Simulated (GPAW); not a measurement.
# GaSb (F-43m) in GPAW: notebook, part 4 of 4

GPAW 26.7.0. Earlier steps stand in the parts before.

## 7. Equation of state, vdW-DF

File run.py:

```python
from ase.eos import EquationOfState
from ase.io import Trajectory, read
from ase.units import GPa
from gpaw import GPAW, PW

atoms = read('GaSb.cif')

traj = Trajectory('eos.traj', 'w')
volumes, energies = [], []
for x in [0.94, 0.96, 0.98, 1.0, 1.02, 1.04, 1.06]:
    a = atoms.copy()
    a.set_cell(atoms.cell * x**(1 / 3), scale_atoms=True)
    calc = GPAW(mode=PW(600),
                xc={'name': 'vdW-DF', 'backend': 'libvdwxc'},
                kpts={'size': (6, 6, 6), 'gamma': True},
                occupations={'name': 'fermi-dirac', 'width': 0.05},
                nbands=18,
                convergence={'density': 1e-05, 'energy': 1e-05},
                maxiter=150,
                txt=f'eos-{x:.2f}.txt')
    a.calc = calc
    energies.append(a.get_potential_energy(force_consistent=True))
    volumes.append(a.get_volume())
    calc.write(f'eos-{x:.2f}.gpw')
    traj.write(a)
    print(f'{x:.2f} {volumes[-1]:10.4f} A^3 {energies[-1]:14.6f} eV', flush=True)

v0, e0, B = EquationOfState(volumes, energies, eos='birchmurnaghan').fit()
print(f'V0 = {v0:.4f} A^3, E0 = {e0:.6f} eV, B0 = {B / GPa:.2f} GPa')
```

File GaSb.cif:

```cif
data_GaSb
_cell_length_a 4.32607929
_cell_length_b 4.32607929
_cell_length_c 4.32607929
_cell_angle_alpha 60.00000000
_cell_angle_beta 60.00000000
_cell_angle_gamma 60.00000000
_space_group_name_H-M_alt 'P1'
_space_group_name_Hall 'P 1'
_space_group_IT_number 1
loop_
_space_group_symop_operation_xyz
'x,y,z'
loop_
_atom_site_label
_atom_site_type_symbol
_atom_site_symmetry_multiplicity
_atom_site_Wyckoff_symbol
_atom_site_fract_x
_atom_site_fract_y
_atom_site_fract_z
_atom_site_occupancy
Sb1 Sb 1 a 0.7500000000 0.7500000000 0.7500000000 1
Ga1 Ga 1 a 0.0000000000 0.0000000000 0.0000000000 1
```

Potentials or basis: GPAW PAW data sets (gpaw-data 1.2.1), pw.

Run with:

```console
$ OMP_NUM_THREADS=1 python run.py
```

The log of the run:

```text
__  _  _
 | _ |_)|_||  |
 |__||  | ||/\| - 26.7.0

Input parameters:
  mode=PW(ecut=600.0),
  convergence={'density': 1e-05, 'energy': 1e-05},
  kpts=MonkhorstPack(size=(6, 6, 6), gamma=True),
  maxiter=150,
  nbands=18,
  occupations=Occupations(name='fermi-dirac', width=0.05),
  xc=XC(name='vdW-DF', backend='libvdwxc')

Diagonalizing LCAO Hamiltonian
Converting LCAO to pw mode

                          Sb

       Ga

Atoms  # Å, Bohr magnetons
|   | symbol |        x |        y |        z |    initial magnetic moments |
|---|--------|----------|----------|----------|-----------------------------|
| 0 |     Sb | 6.401417 | 3.695860 | 2.613368 | ( 0.0000,  0.0000,  0.0000) |
| 1 |     Ga | 0.000000 | 0.000000 | 0.000000 | ( 0.0000,  0.0000,  0.0000) |

Unit cell  # Å
| periodic |        x |        y |        z |  lengths |    angles |
|----------|----------|----------|----------|----------|-----------|
|      yes | 4.267612 | 0.000000 | 0.000000 | 4.267612 | 60.000000 |
|      yes | 2.133806 | 3.695860 | 0.000000 | 4.267612 | 60.000000 |
|      yes | 2.133806 | 1.231953 | 3.484490 | 4.267612 | 60.000000 |

Number of symmetries: 24
Symmetry operations  # r_c * U_cc + t_c -> r_c
|    | kind |            matrix            |
|----|------|------------------------------|
|  0 |  E   |  1, 0, 0,  0, 1, 0,  0, 0, 1 |
|  1 |  σ   |  1, 0, 0,  0, 0, 1,  0, 1, 0 |
|  2 |  σ   |  1, 0,-1,  0, 1,-1,  0, 0,-1 |
|  3 |  C3  |  1, 0,-1,  0, 0,-1,  0, 1,-1 |
|  4 |  C3  |  1,-1, 0,  0,-1, 1,  0,-1, 0 |
|  5 |  σ   |  1,-1, 0,  0,-1, 0,  0,-1, 1 |
|  6 |  σ   |  0, 1, 0,  1, 0, 0,  0, 0, 1 |
|  7 |  C3  |  0, 1, 0,  0, 0, 1,  1, 0, 0 |
|  8 |  C2  |  0, 1,-1,  1, 0,-1,  0, 0,-1 |
[... 130 lines left out ...]

occupation numbers:
  Fermi-Dirac:
    width: 0.0500  # eV

poisson solver:
  ecut: 4800.0  # eV

xc functional:
  name: vdW-DF with libvdwxc
  Mode: serial
  Semilocal: GGA_X_PBE_R+LDA_C_PW with 2 nearest neighbor stencil
  Local blocksize: 50 x 50 x 50
  PAW datasets: revPBE

convergence criteria:
- Maximum integral of absolute [dens]ity change: 1e-05 electrons / valence electron
- Maximum [total energy] change in last 3 cyles: 1e-05 eV / valence electron
- Maximum integral of absolute [eigenst]ate change: 4e-08 eV^2 / valence electron
maximum number of iterations: 150

SCF iterations
|iter     | |      energy | eigst |  dens |
|---------|-|-------------|-------|-------|
|iter:   1| |  -98.226127 | +0.15 |       |
|iter:   2| |  -98.230965 | -2.08 | -1.29 |
|iter:   3| |  -98.231340 | -2.26 | -1.31 |
|iter:   4| |  -98.234627 | -3.00 | -1.89 |
|iter:   5| |  -98.235006 | -4.46 | -2.65 |
|iter:   6| |  -98.235045 | -5.28 | -3.22 |
|iter:   7| |  -98.235046c| -6.50 | -4.03 |
|iter:   8| |  -98.235046c| -7.46c| -4.48 |
|iter:   9| |  -98.235046c| -8.33c| -5.41c|

Converged in 9 steps
Energy contributions relative to reference atoms: (reference = -229177.001197)

Energy contributions:
  Kinetic:          23.294263
  Coulomb:         -20.125378
  Zero:             -0.061826
  External:          0.000000
  Xc:             -101.342014
  Entropy:          -0.000183
  Spinorbit:         0.000000
  ----------------------------
  Free energy:     -98.235138
  Extrapolated:    -98.235046

dipole moment: (-15.211604, -8.782424, -6.210111)  # |e|*Ang

Fermi level: 5.626
Eigenvalues  # (at kpt = [0.000, 0.000, 0.000])
| band index |      eig [eV] | occ [0-2] |
|------------|---------------|-----------|
|          0 |       -23.725 |     2.000 |
|          1 |       -23.725 |     2.000 |
|          2 |       -23.725 |     2.000 |
|          3 |       -23.704 |     2.000 |
|          4 |       -23.704 |     2.000 |
|          5 |        -6.301 |     2.000 |
[... 10 lines left out ...]
|         16 |        15.092 |     0.000 |
|         17 |        15.092 |     0.000 |

Gap: 0.381 eV
Transition (v -> c):
  (s=0, k=0, n=8, [0.00, 0.00, 0.00]) -> (s=0, k=0, n=9, [0.00, 0.00, 0.00])
No difference between direct/indirect transitions
# Writing to eos-0.96.gpw (mode='')
```

stdout:

```text
0.94    53.8141 A^3     -98.171433 eV
0.96    54.9591 A^3     -98.235138 eV
0.98    56.1041 A^3     -98.287547 eV
1.00    57.2491 A^3     -98.330252 eV
1.02    58.3941 A^3     -98.364869 eV
1.04    59.5390 A^3     -98.391585 eV
1.06    60.6840 A^3     -98.410949 eV
<dir> UserWarning: The minimum volume of your fit is not in your volumes.  You may not have a minimum in your dataset!
  warnings.warn(
V0 = 64.2684 A^3, E0 = -98.435308 eV, B0 = 34.59 GPa
```

eos-0.94.txt:

```text
SCF iterations
|iter     | |      energy | eigst |  dens |
|---------|-|-------------|-------|-------|
|iter:   1| |  -98.165717 | +0.15 |       |
|iter:   2| |  -98.170096 | -2.06 | -1.29 |
|iter:   3| |  -98.167844 | -2.26 | -1.31 |
|iter:   4| |  -98.170997 | -3.00 | -1.89 |
|iter:   5| |  -98.171362 | -4.43 | -2.66 |
|iter:   6| |  -98.171399 | -5.29 | -3.22 |
|iter:   7| |  -98.171399c| -6.56 | -4.08 |
|iter:   8| |  -98.171399c| -7.53c| -4.50 |
|iter:   9| |  -98.171399c| -8.47c| -5.52c|

Converged in 9 steps
Energy contributions relative to reference atoms: (reference = -229177.001197)

Energy contributions:
  Kinetic:          25.828510
  Coulomb:         -22.222560
  Zero:             -0.060533
  External:          0.000000
  Xc:             -101.716782
  Entropy:          -0.000067
  Spinorbit:         0.000000
  ----------------------------
  Free energy:     -98.171433
  Extrapolated:    -98.171399

dipole moment: (-15.002529, -8.661714, -6.124757)  # |e|*Ang

Fermi level: 5.922
Eigenvalues  # (at kpt = [0.000, 0.000, 0.000])
| band index |      eig [eV] | occ [0-2] |
|------------|---------------|-----------|
|          0 |       -23.534 |     2.000 |
|          1 |       -23.534 |     2.000 |
|          2 |       -23.534 |     2.000 |
|          3 |       -23.511 |     2.000 |
|          4 |       -23.511 |     2.000 |
|          5 |        -6.226 |     2.000 |
[... 10 lines left out ...]
|         16 |        15.341 |     0.000 |
|         17 |        15.341 |     0.000 |

Gap: 0.541 eV
Transition (v -> c):
  (s=0, k=0, n=8, [0.00, 0.00, 0.00]) -> (s=0, k=0, n=9, [0.00, 0.00, 0.00])
No difference between direct/indirect transitions
# Writing to eos-0.94.gpw (mode='')
```

Wall time 37 s (1 thread of Intel Xeon 6975P-C (Granite Rapids), shared host); peak memory 0.37 GiB.

What came out:

| Quantity | Value |
| --- | --- |
| Equilibrium volume | 32.13 Å³/atom (rough: see the caveat) |
| Bulk modulus | 35 GPa (rough) |

Energy against volume, from the lowest point:
| volume (Å³/atom) | energy (meV/atom) |
| --- | --- |
| 26.907 | 119.76 |
| 27.480 | 87.91 |
| 28.052 | 61.70 |
| 28.625 | 40.35 |
| 29.197 | 23.04 |
| 29.770 | 9.68 |
| 30.342 | 0.00 |

Caveat: the minimum lies near or beyond the end of the volumes run; the PAW data sets were made with another functional, which shifts forces and pressure a little.

## 8. The runs side by side

```tsv
task	level	potentials or basis	spin	band path	band points	spin axis theta (degrees)	spin axis phi (degrees)	soc after scf	V0 of scaled cells (Å³/atom)	B0 (GPa)
equation of state	r2SCAN+D3(BJ)	GPAW PAW data sets (gpaw-data 1.2.1), pw	off	-	-	-	-	-	-	-
equation of state	PW91+D4	PAW data sets generated in the run's folder for this functional, pw	off	-	-	-	-	-	28.77	50
equation of state	PBE	GPAW PAW data sets (gpaw-data 1.2.1), pw	off	-	-	-	-	-	30.06	43
equation of state	revPBE	the program's PAW data sets (release 1.2.1) made for this functional, pw	off	-	-	-	-	-	-	-
band structure	revPBE	the program's PAW data sets (release 1.2.1) made for this functional, pw	SOC, no magnetisation	GXWKGLUWLK,UX	60	0	0	second variation	-	-
equation of state	vdW-DF	GPAW PAW data sets (gpaw-data 1.2.1), pw	off	-	-	-	-	-	-	-
```

Alike in all rows: cell as given; k mesh 6 × 6 × 6; cutoff (eV) 600; smearing fermi-dirac 0.05 eV.

Caveats: the PAW data sets were made with another functional, which shifts forces and pressure a little (some runs); the minimum lies near or beyond the end of the volumes run (some runs); spin-orbit coupling was added after a scalar SCF, so levels and gaps hold it while energy, forces, pressure and moments don't (some runs); this program's spin-orbit splittings come out too wide for heavy elements (some runs); this crystal is a semiconductor, whose small gap the functional closes, so the metal is an error of the method (some runs).

Absolute energies hang on the potentials; compare differences alone.

## 9. Comparison with measurements

Step 6. A measured gap of GaSb is 0.811 eV (direct; 4.2 K; a printed reference work, data compilation); the calculated 0.00 eV misses it by -0.81 eV. The value is that of revPBE, without temperature or zero-point motion. Semilocal functionals fall short of measured gaps as a rule.
